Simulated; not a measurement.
The cell comes from COD entry 1523579, which wasn't checked; take it as a given geometry. The listed cell was then made from it by scaling, straining or moving an atom.

ZrRh: DFT, PBEsol, all-electron PAW with datasets made for the crystal, scalar-relativistic. What sets it apart from a plain run of this crystal: volume scaled by 0.94.

Command: `dft run input.yaml --threads 1 --pin off --max-ram 3072MiB --backend cpu --events-out ev --progress --plain --runs-dir out` The run took 8.5 s on 1 thread of Intel(R) Xeon(R) Platinum 8488C (Sapphire Rapids), with other jobs on the host, peak memory 0.54 GiB.

```yaml
crystal:
  lattice:
    - [3.2277362282, 0.0, 0.0]
    - [0.0, 3.2277362282, 0.0]
    - [0.0, 0.0, 3.2277362282]
  atoms:
    - { symbol: Zr, position: [0.5, 0.5, 0.5] }
    - { symbol: Rh, position: [0.0, 0.0, 0.0] }
kpoints:
  mp_grid: { grid: [11, 11, 11] }
scf:
  occupations: { method: fermi_dirac, width: 0.05 }
hamiltonian:
  xc: pbesol
  pseudopotentials: { kind: all_electron, datasets: crystal }
output:
  forces: true
  stress: true
  eigenvalues: true
  efg: { contact_densities: true }
```

Output (standing set-up lines are left out):

```
Crystal: 2 atoms, lattice volume = 33.627 Å³
Space group: Pm-3m (ITA 221), of the structure as read, at distance tolerance 3.2e-5 Å
iter 1 solved again at ethr=1.99e-2 eV; its pass at ethr=1.00e-1 eV (dr2=5.78e0 eV) is discarded
SCF iter   1: F=—  HF=-227997.464761 eV  |F-HF|=—  |Δ(HF+E_count)|=         —  Δρ=1.23e-1  dr2=6.01e0  ethr=1.99e-2  ⟨swp⟩=2.1  Hψ=5916  notcnv=0
preconditioner: auto → none  [metal: Δε(μ)=0.016 eV  Ē_g=14.826 eV  σ=0.050 eV  W_gap=0.08  n_scr=6 (ndim 8)  ℏωp=27.9 eV  f_vac=0.000  D(μ)=3.50/eV (n_scr^D=32)  sad-step TF]
SCF iter   2: F=—  HF=-227996.781355 eV  |F-HF|=—  |Δ(HF+E_count)|=   6.83e-1  Δρ=3.46e-2  dr2=7.21e-1  ethr=1.99e-2  ⟨swp⟩=2.2  Hψ=2367  notcnv=0
SCF iter   3: F=—  HF=-227996.602103 eV  |F-HF|=—  |Δ(HF+E_count)|=   1.79e-1  Δρ=3.17e-2  dr2=4.83e-1  ethr=2.49e-3  ⟨swp⟩=3.1  Hψ=2814  notcnv=0
SCF iter   4: F=—  HF=-227996.570640 eV  |F-HF|=—  |Δ(HF+E_count)|=   3.15e-2  Δρ=1.61e-2  dr2=1.43e-1  ethr=1.67e-3  ⟨swp⟩=2.7  Hψ=2417  notcnv=0
SCF iter   5: F=—  HF=-227996.589242 eV  |F-HF|=—  |Δ(HF+E_count)|=   1.86e-2  Δρ=1.63e-2  dr2=1.43e-1  ethr=4.92e-4  ⟨swp⟩=2.0  Hψ=2845  notcnv=0
iter 6 solved again at ethr=5.35e-6 eV; its pass at ethr=4.92e-4 eV (dr2=1.55e-3 eV) is discarded
SCF iter   6: F=—  HF=-227996.585840 eV  |F-HF|=—  |Δ(HF+E_count)|=   3.40e-3  Δρ=1.68e-3  dr2=1.51e-3  ethr=5.35e-6  ⟨swp⟩=2.6  Hψ=5004  notcnv=0
SCF iter   7: F=—  HF=-227996.586358 eV  |F-HF|=—  |Δ(HF+E_count)|=   5.17e-4  Δρ=7.29e-4  dr2=2.75e-4  ethr=5.20e-6  ⟨swp⟩=2.5  Hψ=2050  notcnv=0
SCF iter   8: F=—  HF=-227996.586408 eV  |F-HF|=—  |Δ(HF+E_count)|=   5.04e-5  Δρ=5.96e-5  dr2=1.22e-6  ethr=9.48e-7  ⟨swp⟩=2.5  Hψ=2051  notcnv=0
SCF iter   9: F=—  HF=-227996.586405 eV  |F-HF|=—  |Δ(HF+E_count)|=   2.96e-6  Δρ=1.27e-5  dr2=7.25e-8  ethr=4.22e-9  ⟨swp⟩=3.0  Hψ=2447  notcnv=0
SCF iter  10: F=-227996.586405 eV  HF=-227996.586405 eV  |F-HF|=5.91e-9  |Δ(HF+E_count)|=   1.28e-8  Δρ=4.15e-6  dr2=6.94e-9  ethr=2.50e-10  ⟨swp⟩=2.2  Hψ=2020  notcnv=0
SCF 1 converged in 10 iterations: F = -227996.586412 eV  dr2 = 6.94e-9
  Residual-converged pass: ⟨swp⟩=3.1  Hψ=2502  notcnv=0  max |occ|·‖R‖ = 5.0e-6 eV (tolerance 5.3e-6 eV)  dr2=6.77e-9  dr2_onsite=1.70e-9  max |Δocc| = 4.1e-10
  greatest PAW one-centre occupation: 0.999 electrons in one spin orbital (limit 2), on the Rh atom at site 1 (counted from 0), in its partial waves of l = 1
SCF converged after 10 iterations
Free energy (F): -227996.586412 eV
Harris-Foulkes:  -227996.586412 eV  (|F-HF|=5.91e-9)
Internal energy: -227996.569314 eV  (E = F + TS)
E sigma→0 (E₀):  -227996.577863 eV
Entropy (-TS):   -0.017097 eV (-8.549 meV/atom)
Past the cutoff: the bands carry plane waves up to 1.75 times it, of which those up to 1.5 times it add -0.000354 eV an atom, each by itself; the spheres take 0.000278 eV an atom off the energy for waves past 1.75 times it
By the cutoff:   a pressure is off by up to 0.007 GPa (1.2 times the spheres' own share and the shells' term, over an atom's volume, and 0.004 GPa: a bound that held against runs at twice the plane waves)
Past the cutoffs: a stress includes 0.0002 GPa for waves and charges beyond them, in addition to the slope of what the spheres take
In the spheres:  the bands' charges fall short by 2.2e-6 e at most (sound up to 1e-3)
Fermi energy:    21.385223 eV
--- Per-component energies (eV) ---
  The terms above E_closure are by the made datasets' own strengths, without shells solved beside the bands.
--- Forces (eV/Å), atoms counted from 1 ---
  atom   1  Zr     0.00000000    -0.00000000     0.00000000
  atom   2  Rh    -0.00000000     0.00000000     0.00000000
  max |Σ_I F_I| component: 9.86e-31 eV/Å
--- Stress (GPa, compression-positive) ---
        4.710692       0.000000       0.000000
        0.000000       4.710692       0.000000
        0.000000       0.000000       4.710692
  P = ⅓ Tr σ = 4.7107 GPa (47.107 kbar)
--- PAW observables at the nuclei: V_zz in 10²¹ V/m², potentials from the cell's mean, atoms counted from 1 ---
  atom   1  Zr V_zz =    -0.000000   η = 0.0000   by run symmetry: forbidden
            electrostatic potential = -5931.847272 V   contact ρ = 489792.974532 e/Å³
  atom   2  Rh V_zz =    +0.000000   η = 0.0000   by run symmetry: forbidden
            electrostatic potential = -7024.686342 V   contact ρ = 788721.709211 e/Å³
--- Band table (eV; the first three rows and the last of 56) ---
  k-point 0: bands = ["-57.2507", "-27.6534", "-25.1683", "-25.1683", "-25.1683", "-5.5019", "-5.5019", "-5.5019", "14.2162", "16.0568", "16.0568", "18.9133", "18.9133", "18.9133", "22.5354", "22.5354", "25.8641", "25.8641", "25.8641"]
  k-point 1: bands = ["-57.2504", "-27.6520", "-25.1702", "-25.1678", "-25.1678", "-5.5476", "-5.5000", "-5.5000", "14.3912", "16.1339", "16.1884", "18.8982", "18.8982", "18.9523", "22.3658", "22.6006", "25.3175", "25.3175", "25.7712"]
  k-point 2: bands = ["-57.2497", "-27.6483", "-25.1751", "-25.1664", "-25.1664", "-5.6685", "-5.4950", "-5.4950", "14.8910", "16.3591", "16.5480", "18.8642", "18.8642", "19.0614", "21.9005", "22.7439", "24.3026", "24.3026", "25.5208"]
  k-point 55: bands = ["-57.2411", "-27.5221", "-25.2140", "-25.2139", "-25.2139", "-5.9184", "-5.9184", "-5.9162", "17.8000", "17.9564", "17.9564", "18.9981", "18.9981", "19.1008", "20.5519", "20.5519", "26.2504", "26.2504", "27.4617"]
```

Spin polarisation is left out, and whether a magnetic state lies lower isn't shown here.
